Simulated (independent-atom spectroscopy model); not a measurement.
## Cs₂TeI₆: X-ray fluorescence

Material: Cs₂TeI₆, density 4.789 g/cm³ (from a cell in the Crystallography Open Database). Calculated with the Sherman equation for a thick sample under monochromatic light: primary fluorescence only, ideal detector. Only a fixed set of main lines is modelled (Kα, Kβ; from Sc Lℓ, Lη, Lα, Lβ1-4,6,15, Lγ1-3; from Gd Mα and Mβ, which are rough), and Siegbahn partners within 80 eV are merged at their weighted mean. Lines under 1 keV or 0.3 % are left out.

Input settings:

```yaml
task: "xrf"
elements: ["Cs", "Te", "I"]
counts: [2, 1, 6]
density: 4.789   # g/cm^3
photon_energy: 12.0   # keV
incidence_angle: 45   # deg
take_off_angle: 45   # deg
```

Conditions: 12 keV photons, incidence 45°, take-off 45° from the surface.

| energy (keV) | assignment | relative intensity | depth (μm) |
| --- | --- | --- | --- |
| 3.335 | Te Lℓ | 0.39 | 2.2 |
| 3.485 | I Lℓ | 3.0 | 2.4 |
| 3.768 | Te Lα1,2 | 13.3 | 2.8 |
| 3.780 | I Lη | 1.5 | 2.8 |
| 3.795 | Cs Lℓ | 1.6 | 2.8 |
| 3.936 | I Lα1,2 | 100.0 | 3.1 |
| 4.029 | Te Lβ1 | 8.6 | 3.2 |
| 4.101 | Te Lβ3,4 | 4.8 | 3.3 |
| 4.142 | Cs Lη | 0.77 | 3.4 |
| 4.221 | I Lβ1 | 64.7 | 3.5 |
| 4.285 | Cs Lα1,2 | 52.1 | 3.6 |
| 4.292 | I Lβ3,4 | 34.8 | 3.6 |
| 4.302 | Te Lβ2,15 | 2.3 | 3.6 |
| 4.371 | I Lβ6 | 0.87 | 3.3 |
| 4.508 | I Lβ2,15 | 15.9 | 3.5 |
| 4.572 | Te Lγ1 | 0.73 | 2.0 |
| 4.620 | Cs Lβ1 | 16.0 | 2.0 |
| 4.690 | Cs Lβ3,4 | 7.7 | 2.0 |
| 4.803 | I Lγ1 | 5.6 | 2.1 |
| 4.829 | Te Lγ2,3 | 0.64 | 2.1 |
| 4.935 | Cs Lβ2,15 | 4.0 | 1.8 |
| 5.065 | I Lγ2,3 | 3.5 | 1.7 |
| 5.281 | Cs Lγ1 | 2.1 | 1.7 |
| 5.549 | Cs Lγ2,3 | 1.5 | 1.8 |

The depth is the 1/e sampling depth of each line in this geometry.
